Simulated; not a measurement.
## Spin-resolved density of states of TlCrS₂ (R3m)

Geometry: a structure as deposited in COD; nothing is relaxed.

Functional, mesh and filling: PBE, 11×11×11 k mesh, Fermi–Dirac smearing of 0.05 eV. LAPW is all-electron LAPW. Site moments are integrated in spheres about the atoms. DFT+U (Dudarev's form): U = 4.0 eV on Cr d.

The run was typed so:

```yaml
crystal:
  lattice:
    - [1.769, 1.0213326262, 7.3066666667]
    - [-1.769, 1.0213326262, 7.3066666667]
    - [0.0, -2.0426652524, 7.3066666667]
  atoms:
    - { symbol: Cr, position: [0.0, 0.0, 0.0], spin: 3.0 }
    - { symbol: Tl, position: [0.1667, 0.1667, 0.1667] }
    - { symbol: S, position: [0.39, 0.39, 0.39] }
    - { symbol: S, position: [0.61, 0.61, 0.61] }
magnetization:
  spin_polarized: true
kpoints:
  mp_grid: { grid: [11, 11, 11] }
scf:
  occupations: { method: fermi_dirac, width: 0.05 }
hamiltonian:
  xc: pbe
  pseudopotentials: { kind: all_electron, lapw: { basis_error: 0.001 } }
  hubbard: { sites: [{ species: Cr, l: d, u_eff: 4 }] }
output:
  forces: true
  stress: true
  eigenvalues: true
  hubbard: { sites: [{ species: Cr, l: d }] }
  populations: true
  dos: { projected: true, de: 0.1, e_range: [-10, 8] }
```

Command: `dft run input.yaml --threads 2 --pin off --max-ram 6144MiB --backend cpu --events-out ev --progress --plain --runs-dir out`

Density of states, smoothed by a Gaussian of 0.15 eV:

```csv
E − E_F (eV),majority (states/eV/cell),minority (states/eV/cell)
-7.00,0.48,0.35
-6.60,0.88,0.41
-6.20,0.53,0.64
-5.80,1.08,0.53
-5.40,1.42,0.20
-5.00,1.40,0.83
-4.60,1.43,1.36
-4.20,1.79,1.35
-3.80,2.32,0.88
-3.40,2.33,1.03
-3.00,2.16,2.20
-2.60,2.10,2.08
-2.20,1.70,1.83
-1.80,1.75,1.62
-1.40,1.44,0.84
-1.00,0.80,0.53
-0.60,0.55,0.19
-0.20,0.22,0.07
0.20,0.60,0.03
0.60,0.66,0.67
1.00,0.92,0.43
1.40,1.46,0.25
1.80,1.74,0.23
2.20,0.97,0.65
2.60,0.33,2.12
3.00,0.29,2.29
3.40,0.41,2.69
3.80,0.74,3.26
4.20,0.81,2.60
```

What spin moment does the cell carry?

3.00 μB. Site moments (μB): Cr1 3.21, Tl2 -0.01, S3 -0.14, S4 -0.14.

Löwdin populations of d and f shells (filled inner shells left out):

| shell | up | down |
| --- | --- | --- |
| Cr1 3d | 4.02 | 0.69 |

Further occupied bands lie below the window, the nearest with its top at -11.3 eV.

Spin–orbit coupling is left out although heavy atoms are present. The magnetic state is the one that this cell and start allow. It needn't be the compound's measured order, which may need a larger cell or be absent.

Timing: the run behind this (4 atoms in its input) took 9 min (wall time) on 2 threads of Arm Neoverse V1, with a peak memory of 1.9 GiB. The host was shared, and the program was a development build.
